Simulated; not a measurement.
# LiPt across functionals

```
CELL_PARAMETERS angstrom
2.74628 0.00000 0.00000
-1.37314 2.37835 0.00000
0.00000 0.00000 4.17047
ATOMIC_POSITIONS crystal
Li 0.00000 0.00000 0.50000
Pt 0.66667 0.33333 0.00000
```

Atom numbers follow the list: Li1, Pt2.

The cell is the one relaxed in the Materials Project (mp-11807), not relaxed further here; entries there can be hypothetical.

Spin polarisation is left out, and whether a magnetic state lies lower isn't shown here.

Spin–orbit coupling is left out, though it moves levels of the heavy atoms by tenths of an eV or more.

One fixed cell is solved with several functionals by PAW (frozen-core files), scalar-relativistically. A positive pressure means that the functional wants a larger cell.

The PAW files were made with PBE; their cores are remade for each functional.

Settings: a Γ-centred 14×14×8 k mesh, Fermi–Dirac smearing of 0.03 eV, cutoff 420 eV, no spin polarisation.

Cutoffs: PBE 420 eV, LDA 420 eV, PBEsol 420 eV, r²SCAN 500 eV.

**Question.** One of the runs gave P (GPa) = -2.49, lowest level at Γ above −25 eV, from the valence-band top or, without a gap, the Fermi level (eV) = -8.18. Which setting was it?
A. r²SCAN
B. LDA
C. PBEsol
D. PBE

**Answer.** C. The full set:
```csv
setting,P (GPa),"lowest level at Γ above −25 eV, from the valence-band top or, without a gap, the Fermi level (eV)"
PBE,2.47,-8.14
LDA,-6.28,-8.18
PBEsol,-2.49,-8.18
r²SCAN,-0.66,-8.52
```

Cost: 4 timed runs behind this (inputs of 2 atoms) took 7.7 to 16 s of wall time each, on one thread of Arm Neoverse V1 or Intel Xeon 6975P-C (Granite Rapids). Launch command: `dft run input.yaml --threads 1 --pin off --max-ram 2048MiB --backend cpu --events-out ev --progress --plain --runs-dir out`. The hosts were shared, so the times are rough. The program was a development build.
